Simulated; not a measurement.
Wanted: the native input for a run.

```
Task                : band structure
Functional          : PBEsol
Potentials or basis : all-electron PAW datasets made for the crystal
Cutoff              : 460 eV (chosen from the basis error)
k mesh              : 10 × 10 × 10
Occupations         : fermi-dirac, width 0.05 eV
Spin                : no spin polarisation
```

TaTiCN:

```
CELL_PARAMETERS angstrom
1.54659 0.89292 5.08477
-1.54659 0.89292 5.08477
0.00000 -1.78584 5.08477
ATOMIC_POSITIONS crystal
Ta 0.74694 0.74694 0.74694
Ti 0.25439 0.25439 0.25439
N 0.50071 0.50071 0.50071
C 0.99796 0.99796 0.99796
```

The cell comes from a database or a generator and needn't be the stable form of this composition.

These files were run (other wordings do the same):

input.yaml

```yaml
crystal:
  lattice:
    - [1.5465851296, 0.8929213409, 5.0847664385]
    - [-1.5465851296, 0.8929213409, 5.0847664385]
    - [0.0, -1.7858426818, 5.0847664385]
  atoms:
    - { symbol: Ta, position: [0.746941, 0.746941, 0.746941] }
    - { symbol: Ti, position: [0.254392, 0.254392, 0.254392] }
    - { symbol: "N", position: [0.50071, 0.50071, 0.50071] }
    - { symbol: C, position: [0.997956, 0.997956, 0.997956] }
kpoints:
  mp_grid: { grid: [10, 10, 10] }
  band_path:
    path:
      - [0.0, 0.0, 0.0]
      - [0.5, 0.0, 0.0]
      - [0.5, 0.1872252473, -0.1872252473]
    npoints: 6
scf:
  occupations: { method: fermi_dirac, width: 0.05 }
hamiltonian:
  xc: pbesol
  pseudopotentials: { kind: all_electron, datasets: crystal }
output:
  forces: true
  stress: true
  eigenvalues: true
```

Potentials or basis: all-electron PAW datasets made for the crystal.

The run is started by

```sh
$ dft run input.yaml --threads 2 --pin off --max-ram 8192MiB --backend cpu --events-out ev --progress --plain --runs-dir out
```

Results of the run:

```
Pressure                : -8.9 GPa
Largest force           : 0.108 eV/Å
Band gap along the path : none (metal or under the smearing width)
```

Caveat: spin-orbit coupling is left out, which moves the levels of the heavy elements.

Run time: 78 s on 2 threads of Arm Neoverse V1, with other jobs on the host, peak memory 1.7 GiB.
